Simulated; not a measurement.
# CmSi2: the cost of one run

Method: DFT PBE, PAW, plane waves, scalar-relativistic.

### 1 The system as given

Symmetry: I4_1/amd, No. 141, tetragonal system. The conventional cell has a = 3.963 Å, b = 3.963 Å, c = 13.720 Å, α = 90.00°, β = 90.00°, γ = 90.00°. Cm (site symmetry -4m2) is surrounded by 12 Si at 3.02 to 3.03 Å. Around Si (site symmetry 2mm) lie 3 Si at 2.28 to 2.29 Å and 6 Cm at 3.02 to 3.03 Å.

Coordinates:

```
CELL_PARAMETERS angstrom
-1.98150 1.98150 6.86000
1.98150 -1.98150 6.86000
1.98150 1.98150 -6.86000
ATOMIC_POSITIONS crystal
Cm 0.00000 0.00000 0.00000
Cm 0.75000 0.25000 0.50000
Si 0.41700 0.41700 0.00000
Si 0.16700 0.66700 0.50000
Si 0.33300 0.83300 0.50000
Si 0.58300 0.58300 0.00000
```

Labels such as Si6 number the atoms in the order of the input file.

First come: parallel moments, plain SCF; opposed moments +-, plain SCF; no spin polarisation; spin on, no moments given (the program may seed its own), plain SCF. What is tried next depends on their ends.

“Plain SCF” means no search for lower states. 

Site moments are integrals over atomic spheres and don't add up to the total.

### 2 Parallel moments, plain SCF

input.yaml

```yaml
crystal:
  lattice:
    - [-1.9815, 1.9815, 6.86]
    - [1.9815, -1.9815, 6.86]
    - [1.9815, 1.9815, -6.86]
  atoms:
    - { symbol: Cm, position: [0.0, 0.0, 0.0], spin: 7.0 }
    - { symbol: Cm, position: [0.75, 0.25, 0.5], spin: 7.0 }
    - { symbol: Si, position: [0.417, 0.417, 0.0] }
    - { symbol: Si, position: [0.167, 0.667, 0.5] }
    - { symbol: Si, position: [0.333, 0.833, 0.5] }
    - { symbol: Si, position: [0.583, 0.583, 0.0] }
magnetization:
  spin_polarized: true
hamiltonian:
  xc: pbe
  pseudopotentials: { kind: paw }
basis:
  ecutwfc: 420
kpoints:
  mp_grid: { grid: [5, 5, 7] }
scf:
  occupations: { method: fermi_dirac, width: 0.1 }
  lower_state_search: "off"
output:
  forces: true
  stress: true
```

Run with:

```sh
$ dft run input.yaml --threads 2 --pin off --max-ram 5120MiB --backend cpu --events-out ev --progress --plain --runs-dir out
```

What time and memory should one allow on 2 threads of Arm Neoverse V1, shared host?

About 30 s, with a peak of 0.6 GiB.
